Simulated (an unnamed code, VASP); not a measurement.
## GaP in VASP and in the unnamed code

The input INCAR:

```
SYSTEM = GaP
  PREC = Accurate
  ENCUT = 520
  EDIFF = 1E-6
  ISMEAR = 0
  SIGMA = 0.1
  LREAL = .FALSE.
  LASPH = .TRUE.
  NELM = 100
  ALGO = Fast
  ISIF = 2
  LWAVE = .FALSE.
  LCHARG = .TRUE.
  GGA = CA
  LELF = .TRUE.
  LVHAR = .TRUE.
  NBANDS = 26
```

File KPOINTS:

```
regular mesh
0
G
  6 6 4
  0 0 0
```

Contents of POSCAR:

```
GaP
1.0
    3.8417188846      0.0000000000      0.0000000000
   -1.9208594423      3.3270261483      0.0000000000
    0.0000000000      0.0000000000      6.3329327300
Ga P
2 2
Direct
    0.6666666700      0.3333333300      0.5000544900
    0.3333333300      0.6666666700      0.0000544900
    0.6666666700      0.3333333300      0.8739455100
    0.3333333300      0.6666666700      0.3739455100
```

Input for the unnamed code:

```yaml
crystal:
  lattice:
    - [3.8417188846, 0.0, 0.0]
    - [-1.9208594423, 3.3270261483, 0.0]
    - [0.0, 0.0, 6.33293273]
  atoms:
    - { symbol: Ga, position: [0.66666667, 0.33333333, 0.50005449] }
    - { symbol: Ga, position: [0.33333333, 0.66666667, 5.449e-05] }
    - { symbol: P, position: [0.66666667, 0.33333333, 0.87394551] }
    - { symbol: P, position: [0.33333333, 0.66666667, 0.37394551] }
basis:
  ecutwfc: 420
kpoints:
  mp_grid: { grid: [6, 6, 4] }
hamiltonian:
  xc: lda
scf:
  occupations: { method: gaussian, width: 0.1 }
  mixing: { beta: 0.2 }
  n_extra_bands: 16
output:
  forces: true
  stress: true
  eigenvalues: true
```

Measurements of this composition are mostly on another form, of space group No. 216.

Alike in both runs: task single point; functional LDA; k mesh 6 × 6 × 4; occupations gaussian, width 0.1 eV; no spin polarisation.

```csv
,VASP,unnamed code
version,VASP 6.6.1,unnamed code
potentials or method,"VASP PAW LDA potentials, release 64 (Ga_d, P)","scalar-relativistic, plane waves, PAW"
plane-wave cutoff (eV),520,420
valence electrons in the cell,36,36
```

```csv
,VASP,unnamed code,unnamed code less VASP
gap on the k mesh at the Fermi level (eV),1.21,1.19,-0.014
least direct gap on the mesh (eV),1.21,1.19,-0.014
pressure (GPa),-2.5,-2.7,-0.24
largest component of the traceless stress (GPa),0.09,0.09,+0.003
rms of the force components (eV/Å),0.004,0.004,+0.0002
```

Atom by atom the forces differ by 0.000 eV/Å (rms over components).

A k mesh can miss the band edges.

Cost of the runs:

|  | VASP | unnamed code |
| --- | --- | --- |
| wall time | not given | 5.6 s |
| run on | 1 core | 1 thread |
| processor | Intel Xeon Platinum 8488C (Sapphire Rapids) | Arm Neoverse V1 |
| launch command | `mpirun -np 1 vasp_std > vasp.out` | `dft run input.yaml --threads 1 --pin off --max-ram 3072MiB --backend cpu --events-out ev --progress --plain --runs-dir out` |

Each run was timed once on a host shared with other jobs, which can slow it. A time includes anything else that the run computed. The unnamed code was a development build. These times show the scale of the cost.
